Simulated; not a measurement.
EuNi2As2:

```
Eu As Ni
1.0
    -2.04372    2.04372    5.06339
     2.04372   -2.04372    5.06339
     2.04372    2.04372   -5.06339
Eu As Ni
1 2 2
Direct
  0.00000 0.00000 0.00000
  0.36460 0.36460 0.00000
  0.63540 0.63540 0.00000
  0.25000 0.75000 0.50000
  0.75000 0.25000 0.50000
```

The cell is a database's computed one.

Base run:

| Property | Result |
| --- | --- |
| Program | unnamed code |
| Functional | PBE |
| Potentials or basis | built-in PAW |
| Cutoff | 420 eV (not typed: the program's choice for these potentials) |
| k mesh | 8 × 8 × 8 |
| Occupations | fermi-dirac, width 0.05 eV |
| Spin | collinear spin, ferromagnetic start |
| Starting moments | [3.5, 0.0, 0.0, 0.5, 0.5] μB |
| Fixed moment | 4.5 μB |

Its results: pressure 3.9 GPa; site moments Eu +6.47; As -0.15; Ni -0.65 μB; largest force 0.389 eV/Å.

Task: After a change of settings the same cell gave: pressure 41.5 GPa; site moments Eu +7.68; As +0.83; Ni +2.12 μB; largest force 1.748 eV/Å. Which change was it?
A. fixed moment from 4.5 μB to 2.2 μB; moments at the start from [3.5, 0.0, 0.0, 0.5, 0.5] to [1.71, 0.0, 0.0, 0.24, 0.24]
B. fixed moment from 4.5 μB to 9 μB; moments at the start from [3.5, 0.0, 0.0, 0.5, 0.5] to [7.0, 0.0, 0.0, 1.0, 1.0]
C. fixed moment from 4.5 μB to 11.2 μB; moments at the start from [3.5, 0.0, 0.0, 0.5, 0.5] to [8.71, 0.0, 0.0, 1.24, 1.24]
D. fixed moment from 4.5 μB to 18 μB; moments at the start from [3.5, 0.0, 0.0, 0.5, 0.5] to [14.0, 0.0, 0.0, 2.0, 2.0]

Result: D.

Caveats: the total moment is fixed, so each spin has its own Fermi level; the thresholds are loose for stress; the starting moments weren't kept (some runs); the pressure on the cell as given is tens of GPa (some runs); forces of over 1 eV/Å show positions far from the minimum, so gaps and moduli don't describe the material at rest (some runs).

Cost: 7 timed runs behind this (PBE single point; inputs of 5 atoms) took 35 to 85 s of wall time each (median 42 s), on 2 threads of Arm Neoverse V1. Launch command: `dft run input.yaml --threads 2 --pin off --max-ram 5632MiB --backend cpu --events-out ev --progress --plain --runs-dir out`. The hosts were shared, and the program was a development build.
